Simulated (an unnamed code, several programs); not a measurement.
A 10-atom cell of BaPbO₃ started from a crystallographic database, relaxed with PBE in the unnamed code (plane waves, PAW): the symmetry is Imma (No. 74, orthorhombic); a = 6.118 Å, b = 8.652 Å, c = 6.199 Å in the conventional setting, 16.41 Å³ an atom. Ba is surrounded by 7 O at 2.68–3.10 Å; Pb is surrounded by 6 O at 2.21 Å; O is surrounded by 2 Pb at 2.21 Å and 2 Ba at 2.79 Å; O is surrounded by 2 Pb at 2.21 Å and 3 Ba at 2.68–3.10 Å. The cell was then scaled with its shape and fractional coordinates held, which makes it stiffer than a relaxed compression. No spin polarisation and no zero-point or thermal motion.

```csv
V (Å³/atom),E (meV/atom)
15.421,20.88
15.913,4.98
16.406,0.00
17.390,15.99
```

(1) Pass a cubic E = c₀ + c₁u + c₂u² + c₃u³, with u = V − 16.282 Å³, through these points.

(2) Where is the minimum, and what bulk modulus follows?

(3) Predict the energy and the pressure at the withheld volume, 16.898 Å³.

## Answers

(1) c₀ = 0.31, c₁ = -4.971, c₂ = 19.907, c₃ = -2.3935 (meV and Å³).

(2) dE/du = 0 at u = +0.128, so V₀ = 16.41 Å³. B = V₀ d²E/dV² = 16.41 × (2c₂ + 6c₃u) = 16.41 × 37.978 = 623 meV/Å³, and 1 meV/Å³ is 0.16022 GPa: 100 GPa. A third-order Birch-Murnaghan fit to all five points gives 16.41 Å³ and 99 GPa.

(3) With u = +0.616: E ≈ 4.24 meV and P = −dE/dV ≈ -2.70 GPa. The run gives 4.19 meV and, from its stress, -2.68 GPa.

Cost: 5 of the runs behind this (PBE single point; inputs of 10 atoms) took 13 to 14 s of wall time each (median 14 s), on 2 threads of Arm Neoverse V1. Launch command: `dft run input.yaml --threads 2 --pin off --max-ram 3686MiB --backend cpu --events-out ev --progress --plain --runs-dir out`. The hosts were shared, and the unnamed code was a development build.
